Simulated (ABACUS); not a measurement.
The system is NiS.

```
CELL_PARAMETERS angstrom
3.42500 0.00000 0.00000
-1.71250 2.96614 0.00000
0.00000 0.00000 5.34000
ATOMIC_POSITIONS crystal
Ni 0.00000 0.00000 0.50000
Ni 0.00000 0.00000 0.00000
S 0.66667 0.33333 0.75000
S 0.33333 0.66667 0.25000
```

```yaml
Program: ABACUS 3.10.1
Task: single point
Functional: PBE
Potentials_or_basis: PseudoDojo NC SR 0.4.1 PBE standard
Cutoff: 1333 eV
Density_cutoff: 5333 eV
Basis: plane waves
k_mesh: 9 × 9 × 5
Occupations: fermi-dirac, width 0.05 eV
Spin: collinear spin, ferromagnetic start
Starting_moments: "[1.0, 1.0, 0.0, 0.0] μB"
```

On this cell: pressure -1.8 GPa; largest force under 0.003 eV/Å; net moment 0.00 μB per cell; band gap on the k mesh none (metal or under the smearing width).

The same run follows on a disturbed copy (atoms moved at random, drawn with an rms of 0.05 Å):

```xyz
4
Lattice="3.4250 0.0000 0.0000 -1.7125 2.9661 0.0000 0.0000 0.0000 5.3400" Properties=species:S:1:pos:R:3 pbc="T T T"
Ni   -0.0098   -0.0364    2.6382
Ni   -0.0080    0.0067   -0.0023
S     1.6688    0.9519    4.0203
S    -0.0181    2.0088    1.3289
```

What changes?

The energy (extrapolated to zero smearing) moves by +3.6 meV/atom; pressure -1.6 GPa; largest force 0.251 eV/Å; net moment 0.00 μB per cell; band gap on the k mesh none (metal or under the smearing width).

Forces on the atoms (eV/Å):
```
Ni  -0.062  0.085  0.198
Ni  -0.092 -0.006 -0.070
S    0.145  0.151 -0.139
S    0.009 -0.230  0.011
```

Stress tensor (GPa, compression positive):
```
-0.30 -0.03 -0.13
-0.03 -0.27 -0.04
-0.13 -0.04 -4.12
```

Of two timed runs behind this (PBE single point; inputs of 4 atoms), the shorter took 96 s of wall time and the longer 9.5 min, on 4 MPI ranks of Intel Xeon Platinum 8259CL (Skylake/Cascade Lake). Launch command: `OMP_NUM_THREADS=1 mpirun -np 4 abacus > log`. The hosts were shared with other jobs, which can slow a run.
